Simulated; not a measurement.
# Ca3GeO, space group Pm-3m: a frozen displacement of one atom

Computed with an electronic-structure code, Python API.

At the Python prompt:
```pycon
>>> import dft as az
>>> import numpy as np
>>> vectors = np.array([
...     [4.728, 0.0, 0.0],
...     [0.0, 4.728, 0.0],
...     [0.0, 0.0, 4.728],
... ])
>>> xtal = (
...     az.Lattice.of(vectors)
...     .atom("Ca", (0.5, 0.5, 0.0))
...     .atom("Ca", (0.0, 0.5, 0.5))
...     .atom("Ca", (0.5, 0.0, 0.5))
...     .atom("Ge", (0.0, 0.0, 0.0))
...     .atom("O", (0.5, 0.5, 0.5))
... )
>>> inverse = np.linalg.inv(np.array(xtal.lattice.vectors))
>>> home = np.array(xtal.sites[3].position)
>>> values = np.linspace(-0.2, 0.2, 5)
>>> energies, pulls = [], []
>>> for shift in values:
...     moved = xtal.move(3, to=home + shift * inverse[0])
...     job = (
...         moved.calculation()
...         .occupations(az.OccupationsMethod.METHFESSEL_PAXTON, width=0.05)
...         .kpoints(6)
...         .functional("pbe")
...         .basis(420)
...         .forces()
...     )
...     r = job.run().report
...     energies.append(r["free_energy_ev"])
...     pulls.append(r["forces_ev_ang"][3][0])
...

>>> # the force is minus the slope of the free energy
>>> print("shift (A)   dE (eV)   force along x (eV/A)")
shift (A)   dE (eV)   force along x (eV/A)
>>> for shift, e, f in zip(values, energies, pulls):
...     print(f"{shift:8.3f} {e - energies[2]:10.5f} {f:12.4f}")
...
  -0.200    0.04263       0.4544
  -0.100    0.00955       0.2103
   0.000    0.00000      -0.0000
   0.100    0.00955      -0.2103
   0.200    0.04263      -0.4544
>>> print(f"stiffness from energies {2 * np.polyfit(values, energies, 2)[0]:.3f}, from forces {-np.polyfit(values, pulls, 1)[0]:.3f} eV/A^2")
stiffness from energies 2.163, from forces 2.238 eV/A^2
```

The curvature of the energy gives 2.163 eV/Å² and the slope of the force 2.238 eV/Å², a positive curvature.

Caveats:
- Cold and Methfessel-Paxton smearing aren't meant for a gap as narrow as their width.
- The structure is a deposited one; some such entries were measured under pressure or heat, so a shift against it needn't be the functional's error alone.
- All periodic images of the atom move with it, so the curvature is one diagonal element of the zone-centre force constants and no normal mode; a positive value doesn't exclude soft modes in which several atoms move.
- Finished in 35 s on 1 thread of Intel(R) Xeon(R) Platinum 8488C (Sapphire Rapids), with other jobs on the host, peak memory 0.46 GiB.

(Lines on the test bed's own set-up are left out of the output.)
